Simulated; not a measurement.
PbBrF: zone-centre modes

These are results of DFT PBE+D3(BJ), scalar-relativistic, plane waves, PAW, not measurements. The runs took a 420 eV cutoff, a Γ-centred 6×6×4 mesh and Gaussian smearing (0.05 eV). Spin–orbit coupling is left out, which can shift energies with elements as heavy as these. No spin polarisation.

The starting cell (relaxed at this level; it needn't be the usual structure):

```
Pb Br F
1.0
     4.18799    0.00000    0.00000
     0.00000    4.18799    0.00000
     0.00000    0.00000    7.61857
Pb Br F
2 2 2
Cartesian
  0.0000 2.0940 1.4835
  2.0940 0.0000 6.1351
  0.0000 2.0940 4.9244
  2.0940 0.0000 2.6942
  2.0940 2.0940 0.0000
  0.0000 0.0000 0.0000
```

Harmonic modes by finite displacements of 0.02 Å, without the LO–TO term.

At this geometry, is the structure stable against these modes?

Yes: no mode is imaginary beyond 10 cm⁻¹, and only the three translations lie near zero.

List the wavenumbers in cm⁻¹.

0, 0, 0, 40, 40, 54, 54, 64, 91, 95, 95, 117, 149, 149, 210, 224, 224, 259.

Cost: 1 run of about 3.5 core-minutes, on Arm Neoverse N1 (shared hosts).